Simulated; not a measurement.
The system is ZrSe3.

```
Zr Se
1.0
     5.41090    0.00000    0.00000
     0.00000    3.74880    0.00000
    -1.22942    0.00000    9.36363
Zr Se
2 6
Direct
  0.71500 0.75000 0.34400
  0.28500 0.25000 0.65600
  0.11200 0.75000 0.83100
  0.88800 0.25000 0.16900
  0.54400 0.75000 0.82600
  0.45600 0.25000 0.17400
  0.23800 0.75000 0.44600
  0.76200 0.25000 0.55400
```

| Quantity | Value |
| --- | --- |
| Program | unnamed code |
| Task | relaxation of cell and atoms |
| Functional | RPBE |
| Potentials or basis | built-in PAW |
| Cutoff | 420 eV (not typed: the program's choice for these potentials) |
| k mesh | 5 × 7 × 3 |
| Occupations | fermi-dirac, width 0.05 eV |
| Spin | no spin polarisation |

At the start: volume 23.74 Å³/atom.

Question: How do energy, volume and symmetry change on relaxing?

Answer: It ends after 14 steps and the volume is 30.54 Å³/atom (+28.6 %); space group P2_1/m (No. 11, to 0.05 Å).

The path:
```tsv
step	energy change (eV)	largest force (eV/Å)	volume (Å³)
1	0.0000	0.4592	189.94
2	-0.1799	0.4122	213.73
3	-0.2918	0.1795	217.20
4	-0.3546	0.0782	225.34
5	-0.3629	0.3369	232.66
6	-0.3724	0.0094	231.15
7	-0.3846	0.0114	231.15
8	-0.3887	0.0072	235.56
9	-0.3902	0.0226	240.92
10	-0.3906	0.0045	241.40
11	-0.3907	0.0036	243.06
12	-0.3906	0.0041	243.84
13	-0.3906	0.0073	244.31
14	-0.3915	0.0076	244.31
```

Final structure:
```
CELL_PARAMETERS angstrom
5.58813 0.00000 0.00317
0.00000 3.81714 0.00000
-1.26420 0.00000 11.45269
ATOMIC_POSITIONS crystal
Zr 0.72087 0.75000 0.37035
Zr 0.27913 0.25000 0.62965
Se 0.09919 0.75000 0.77330
Se 0.90081 0.25000 0.22670
Se 0.52346 0.75000 0.77353
Se 0.47654 0.25000 0.22647
Se 0.23998 0.75000 0.45529
Se 0.76002 0.25000 0.54471
```

Caveat: the volume moved by over 15 %; the plane-wave basis is chosen anew once the cell has moved, so the energies of steps on either side of that aren't comparable; this functional lacks dispersion, which binds the layers, so the pressure and a relaxed spacing across them are unreliable, and here the layers came unbound; the PAW data sets come from PBE, with cores solved anew for the run's functional, which leaves a small shift of forces and pressure.

Run time: the RPBE cell relaxation behind this (8 atoms in its input) needed 2.4 min (wall time) on 4 threads of Arm Neoverse V1, with a peak memory of 0.95 GiB. Command: `dft run input.yaml --threads 4 --pin off --max-ram 11264MiB --backend cpu --events-out ev --progress --plain --runs-dir out`. The host was shared with other jobs. The program was a development build.
